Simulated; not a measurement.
# Ti2Te2P: computed properties

All numbers below come from an electronic-structure code, DFT PBE+D3(BJ), scalar-relativistic, plane waves, PAW.

Cutoff 420 eV; k points 12×12×12 on the computed 5-atom cell (Γ-centred); Gaussian smearing, width 0.10 eV; no spin polarisation.

The structure is relaxed at this level of theory with its symmetry kept. Whether it is the stable form of this composition wasn't checked.

Space group R-3m:H (No. 166). a = 3.595 Å, b = 3.595 Å, c = 27.763 Å, α = 90.00°, β = 90.00°, γ = 120.00°
| atom | site | symmetry | x | y | z |
| --- | --- | --- | --- | --- | --- |
| Ti | 6c | 3m | 0.6667 | 0.3333 | 0.9529 |
| Te | 6c | 3m | 0.3333 | 0.6667 | 0.8876 |
| P | 3a | -3m | 0.0000 | 0.0000 | 0.0000 |

```
Space group                                       : R-3m (No. 166)
Volume per atom                                   : 20.72 Å³
Kohn–Sham band gap                                : none (metal)
Density of states at the Fermi level              : 2.40 states/eV per cell
Löwdin character within 0.5 eV of the Fermi level : Ti 3d 64 %, Te 5p 26 %
Bader charges (e)                                 : Ti (2 in the cell) 1.36, Te (2 in the cell) -0.58, P (1 in the cell) -1.56
```

Spin-orbit coupling is left out, which matters for the bands of heavy elements.

Cost: 1 run of about 2.9 core-minutes, on Arm Neoverse V2 (shared hosts).